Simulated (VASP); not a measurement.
Crystal: BaSn5.

```
Ba Sn
1.0
     5.38735    0.00000    0.00000
    -2.69367    4.66558    0.00000
     0.00000    0.00000    7.31306
Ba Sn
1 5
Direct
  0.00000 0.00000 0.50000
  0.66667 0.33333 0.79599
  0.00000 0.00000 0.00000
  0.66667 0.33333 0.20401
  0.33333 0.66667 0.20401
  0.33333 0.66667 0.79599
```

The cell is a database's computed one.

```yaml
Program: VASP 6.6.1
Task: relaxation of cell and atoms
Functional: AM05
Potentials_or_basis: VASP PAW PBE potentials, release 64 (Ba_sv, Sn_d)
Cutoff: 600 eV
k_mesh: 9 × 9 × 5
Occupations: gaussian, width 0.03 eV
Spin: no spin polarisation
```

At the start: pressure -1.6 GPa; volume 30.64 Å³/atom.

Q: How do energy, volume and symmetry change on relaxing?

A: Over 8 steps the energy falls by 8.0 meV/atom and the volume is 29.25 Å³/atom (-4.5 %); space group P6/mmm (No. 191, to 0.05 Å).

The path:
| step | energy change (eV) | largest force (eV/Å) | pressure (GPa) | volume (Å³) |
| --- | --- | --- | --- | --- |
| 1 | 0.0000 | 0.0851 | -1.64 | 183.81 |
| 2 | -0.0375 | 0.1606 | 0.39 | 175.60 |
| 3 | -0.0394 | 0.1119 | 0.01 | 176.99 |
| 4 | -0.0394 | 0.1076 | -0.04 | 177.13 |
| 5 | -0.0419 | 0.0900 | -0.04 | 176.87 |
| 6 | -0.0468 | 0.0408 | -0.03 | 176.12 |
| 7 | -0.0459 | 0.0640 | 0.05 | 174.61 |
| 8 | -0.0482 | 0.0005 | 0.02 | 175.49 |

Final structure:
```cif
data_structure
_symmetry_space_group_name_H-M 'P 1'
_symmetry_Int_Tables_number 1
_cell_length_a 5.3451
_cell_length_b 5.3451
_cell_length_c 7.0927
_cell_angle_alpha 90.000
_cell_angle_beta 90.000
_cell_angle_gamma 120.000
_cell_volume 175.49
loop_
_atom_site_label
_atom_site_type_symbol
_atom_site_fract_x
_atom_site_fract_y
_atom_site_fract_z
_atom_site_occupancy
Ba1 Ba 0.00000 0.00000 0.50000 1
Sn1 Sn 0.66667 0.33333 0.79206 1
Sn2 Sn 0.00000 0.00000 0.00000 1
Sn3 Sn 0.66667 0.33333 0.20794 1
Sn4 Sn 0.33333 0.66667 0.20794 1
Sn5 Sn 0.33333 0.66667 0.79206 1
```

Caveat: the PAW data sets were made with another functional, which shifts forces and pressure a little.

The AM05 cell relaxation behind this (6 atoms in its input) took 18 min of wall time on 2 MPI ranks of Intel Xeon Platinum 8259CL (Skylake/Cascade Lake). Launch command: `mpirun -np 2 vasp_std > vasp.out`. The host was shared, so the time is rough.
